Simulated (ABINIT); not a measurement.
Ti2Sn:

```xyz
6
Lattice="4.6530 0.0000 0.0000 -2.3265 4.0296 0.0000 0.0000 0.0000 5.7000" Properties=species:S:1:pos:R:3 pbc="T T T"
Sn    2.3265    1.3432    4.2750
Sn    0.0000    2.6864    1.4250
Ti    0.0000    0.0000    2.8500
Ti    0.0000    0.0000    0.0000
Ti    2.3265    1.3432    1.4250
Ti    0.0000    2.6864    4.2750
```

| Item | Value |
| --- | --- |
| Program | ABINIT 10.8.3 (patched build) |
| Task | relaxation of cell and atoms |
| Functional | LDA |
| Potentials or basis | JTH PAW LDA v2.0 |
| Cutoff | 599 eV |
| k mesh | 4 × 4 × 3 |
| Occupations | fermi-dirac, width 0.05 eV |
| Spin | no spin polarisation |

At the start: pressure -4.1 GPa; volume 17.81 Å³/atom.

Problem. Where does the relaxation end?

Solution. Over 6 steps the energy falls by 15.7 meV/atom and the volume is 17.19 Å³/atom (-3.5 %); space group P6_3/mmc (No. 194, to 0.05 Å).

The path:
```
step  energy change (eV)  largest force (eV/Å)  pressure (GPa)  volume (Å³)
   1              0.0000                0.0000           -4.11       106.87
   2             -0.0443                0.0000           -2.70       105.53
   3             -0.0903                0.0000            0.96       102.45
   4             -0.0923                0.0000            0.51       102.78
   5             -0.0942                0.0000           -0.02       103.17
   6             -0.0942                0.0000           -0.01       103.16
```

Final structure:
```
Sn Ti
1.0
     4.64641    0.00000    0.00000
    -2.32321    4.02391    0.00000
     0.00000    0.00000    5.51731
Sn Ti
2 4
Direct
  0.66667 0.33333 0.75000
  0.33333 0.66667 0.25000
  0.00000 0.00000 0.50000
  0.00000 0.00000 0.00000
  0.66667 0.33333 0.25000
  0.33333 0.66667 0.75000
```

Caveat: the k mesh is coarse (spacing up to 0.39 Å⁻¹), so the values aren't converged.

Time and hardware: the LDA cell relaxation behind this (6 atoms in its input) took 9 min (wall time) on one thread of Arm Neoverse V1. Launch command: `abinit run.abi > log 2>&1`. The host was shared, so the time is rough.
